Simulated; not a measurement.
## Is this Sc2In structure a true minimum?

It was relaxed at this level from a Materials Project cell.

Theory: DFT PBE, scalar-relativistic, plane waves, PAW. Cutoff 420 eV; k points 12×12×6 on the computed 6-atom cell (Γ-centred); Gaussian smearing, width 0.10 eV; no spin polarisation.

The cell below (6 atoms, space group P6_3/mmc (No. 194)) is relaxed within its symmetry.

```xyz
6
Lattice="5.0590 0.0000 0.0000 -2.5295 4.3812 0.0000 0.0000 0.0000 6.2938" Properties=species:S:1:pos:R:3 pbc="T T T"
Sc    0.0000    0.0000    0.0000
Sc    0.0000    0.0000    3.1469
Sc    0.0000    2.9208    4.7204
Sc    2.5295    1.4604    1.5735
In    0.0000    2.9208    1.5735
In    2.5295    1.4604    4.7204
```

For the test a repeat of it with 12 atoms (edges 5.06, 6.29, 8.76 Å) was strained at random (σ = 1.5 % a component), the atoms were moved at random (σ = 0.05 Å), and all was relaxed again on a coarse 4×4×4 mesh (in the run’s order of axes) with 0.20 eV smearing, with no symmetry imposed.

The cell is a metal run without spin; a magnetic state may lie lower.

Q: Does it come back?

A: It returns, within 1 meV/atom of the unmoved cell on that mesh and with the same symmetry when read at 0.1 Å (P2_1/c at 0.01 Å, so small strains and shifts remain). So it is stable against the distortions that fit this cell and that this random move excites. Modes that don't fit the cell aren't tested.

Wall-clock times, where recorded: PBE single point (12 atoms), 20 s; PBE cell relaxation (2 runs, 6 to 12 atoms), 53 s to 3.6 min each. They ran on one thread of Intel Xeon 6975P-C (Granite Rapids). Launch command: `dft run input.yaml --threads 1 --pin off --max-ram 2560MiB --backend cpu --events-out ev --progress --plain --runs-dir out`. This isn't a like-for-like benchmark. The hosts were shared with other jobs. The program was a development build.
